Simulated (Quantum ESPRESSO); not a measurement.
# YN under changes of volume

One of the cells (18.567 Å³/atom); the others are scaled copies at fixed shape and fractional positions:

```
Y N
1.0
     0.00000    2.64799    2.64799
     2.64799    0.00000    2.64799
     2.64799    2.64799    0.00000
Y N
1 1
Direct
  0.00000 0.00000 0.00000
  0.25000 0.25000 0.25000
```

The cell comes from a database or a generator and needn't be the stable form of this composition.

```yaml
Program: Quantum ESPRESSO 7.5
Functional: PBE
Potentials_or_basis: SSSP 1.3 efficiency PBE
Cutoff: 816 eV
Density_cutoff: 6531 eV
k_mesh: 9 × 9 × 9
Occupations: fermi-dirac, width 0.05 eV
Spin: no spin polarisation
```

```tsv
volume (Å³/atom)	energy over the lowest point (meV/atom)	pressure (GPa)	gap on the mesh (eV)
17.453	16.70	6.2	2.26
17.825	5.31	3.4	2.21
18.196	0.00	0.9	2.15
18.567	?	?	?
18.939	5.40	-3.4	2.05
19.310	15.12	-5.2	2.00
19.681	28.94	-6.9	1.95
```

Q: What does the run at 18.567 Å³/atom give?

A: Energy over the lowest point 0.20 meV/atom; pressure -1.3 GPa; gap on the mesh 2.10 eV.

Worked out: A Birch-Murnaghan fit of order 3 (a polynomial in V^(-2/3)) to the other rows has its minimum at 18.37 Å³/atom with B0 = V·E''(V) = 112 GPa and B' = 3.8. It gives 0.20 meV/atom at 18.567 Å³/atom, against the run's 0.20, and -dE/dV = -1.2 GPa, against -1.3. A straight line through the other rows of the gap, of slope -2.59 eV per unit of ln V, gives 2.10 eV, against the run's 2.10.

Energies are extrapolated to zero smearing.

Caveats: an odd mesh through Γ misses points on the zone boundary, where band edges often lie. Spin-orbit coupling on Y is left out.

Run times: 7 timed runs behind this (PBE single point; inputs of 2 atoms) took 23 to 30 s of wall time each (median 28 s), on one thread of Intel Xeon Platinum 8259CL (Skylake/Cascade Lake). Launch command: `OMP_NUM_THREADS=1 pw.x -in pw.in > pw.out`. The hosts were shared, so the times are rough.
